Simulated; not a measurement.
# Ni3Ge: the cost of one run

Computed with an electronic-structure code (DFT PBE, scalar-relativistic, plane waves, PAW, unless a step's input says otherwise).

56 further runs of the same task are left out: 56 set aside as unsound or not needed.

**1. The structure to begin with**

It takes space group Pm-3m (No. 221, cubic). Conventional cell: a = 3.578 Å, b = 3.578 Å, c = 3.578 Å, α = 90.00°, β = 90.00°, γ = 90.00°. Ni (site symmetry 4/mmm) is surrounded by 8 Ni at 2.53 Å and 4 Ge at 2.53 Å. Ge (site symmetry m-3m) is surrounded by 12 Ni at 2.53 Å.

As a file:

```xyz
4
Lattice="3.5778 0.0000 0.0000 0.0000 3.5778 0.0000 0.0000 0.0000 3.5778" Properties=species:S:1:pos:R:3 pbc="T T T"
Ni    1.7889    0.0000    1.7889
Ni    0.0000    1.7889    1.7889
Ni    1.7889    1.7889    0.0000
Ge    0.0000    0.0000    0.0000
```

It goes back to an entry of the Materials Project, which need not be the stable form.

This cell was relaxed beforehand with the same method: volume 11.45 Å³/atom, gap on the mesh none (metal).

**2. The scan**

The energy is mapped over volume and a fixed ferromagnetic moment.

First coordinate, volume per atom: 9 values from 9.39 to 13.51 Å³. Second coordinate, total spin moment of the cell, held fixed: 11 values from 0.0 to 3.0 μB.

Nothing else is relaxed (shape and fractional coordinates fixed). Points are written as (first, second).

**3. The run at (9.39 Å³, 0.3 μB)**

input.yaml

```yaml
crystal:
  lattice:
    - [3.3487111698, 0.0, 0.0]
    - [0.0, 3.3487111698, 0.0]
    - [0.0, 0.0, 3.3487111698]
  atoms:
    - { symbol: Ni, position: [0.5, 0.0, 0.5], spin: 0.1 }
    - { symbol: Ni, position: [0.0, 0.5, 0.5], spin: 0.1 }
    - { symbol: Ni, position: [0.5, 0.5, 0.0], spin: 0.1 }
    - { symbol: Ge, position: [0.0, 0.0, 0.0] }
basis:
  ecutwfc: 520.0
kpoints:
  mp_grid: { grid: [12, 12, 12] }
hamiltonian:
  xc: pbe
scf:
  occupations: { method: gaussian, width: 0.15 }
  lower_state_search: "off"
output:
  forces: true
  stress: true
  eigenvalues: true
  populations: true
magnetization:
  spin_polarized: true
  initial_magnetization: 0.3
  spin_locking: { lock_magnetization: hard }
```

Command:

```
$ dft run input.yaml --threads 4 --pin off --max-ram 8192MiB --backend cpu --events-out ev --progress --plain --runs-dir out
```

What time and memory should one allow on 4 threads of Intel Xeon Platinum 8488C (Sapphire Rapids), shared host?

About 5.8 s, with a peak of 0.56 GiB.
